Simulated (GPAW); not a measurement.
Runs of GPAW 26.7.0 on Zn2SeS. It takes space group R3m (No. 160, trigonal). The conventional cell has a = 3.907 Å, b = 3.907 Å, c = 19.151 Å, α = 90.00°, β = 90.00°, γ = 120.00°. Around Se (site symmetry 3m) lie 4 Zn at 2.42 to 2.45 Å. Around Zn (site symmetry 3m) lie 3 S at 2.37 Å and 1 Se at 2.45 Å. Zn (site symmetry 3m) is surrounded by 1 S at 2.33 Å and 3 Se at 2.42 Å. S (site symmetry 3m) has 4 Zn at 2.33 to 2.37 Å as nearest neighbours. The cell comes from a database or a generator and needn't be the stable form of this composition.

```csv
task,level,potentials or basis,k mesh,cutoff (eV),maxiter,band path,band points,convergence,mesh quality,gap on the mesh (eV),pressure (GPa),largest force (eV/Å)
band structure,PBEsol,"PAW data sets generated in the run's folder for this functional, pw",5 × 5 × 5,600,150,"GLB1,BZGX,QFP1Z,LP",60,-,not flagged,1.37,-1.1,0.02
single point,LDA,"the program's PAW data sets (release 1.2.1) made for this functional, pw",7 × 7 × 7,450,120,-,-,default,not flagged,1.25,(a),0.02
single point,PBEsol,"PAW data sets generated in the run's folder for this functional, pw",8 × 8 × 8,600,150,-,-,-,not flagged,1.37,-1.2,0.02
band structure,LDA,"the program's PAW data sets (release 1.2.1) made for this functional, pw",5 × 5 × 5,600,150,"GLB1,BZGX,QFP1Z,LP",60,-,not flagged,1.25,-3.9,0.02
```

Alike in all rows: no spin polarisation; cell as given; smearing fermi-dirac 0.05 eV.

Task: Fill in the values left out.

Result: (a) -4.3.

Caveats: the cutoff is short for stress and forces, so pressures can be off by a GPa or more (some runs); an odd mesh through Γ misses points on the zone boundary, where band edges often lie (some runs).

A k mesh can miss the band edges, and the runs leave out spin-orbit coupling on Se.

Not every run made on this cell is shown here.

Wall-clock times with 4 atoms in the input: LDA single point, 1.7 min; PBEsol single point, 3.9 min; LDA band structure, 4.5 min; PBEsol band structure, 4.6 min. They ran on one thread of Arm Neoverse V2. This isn't a like-for-like benchmark. The hosts were shared with other jobs.
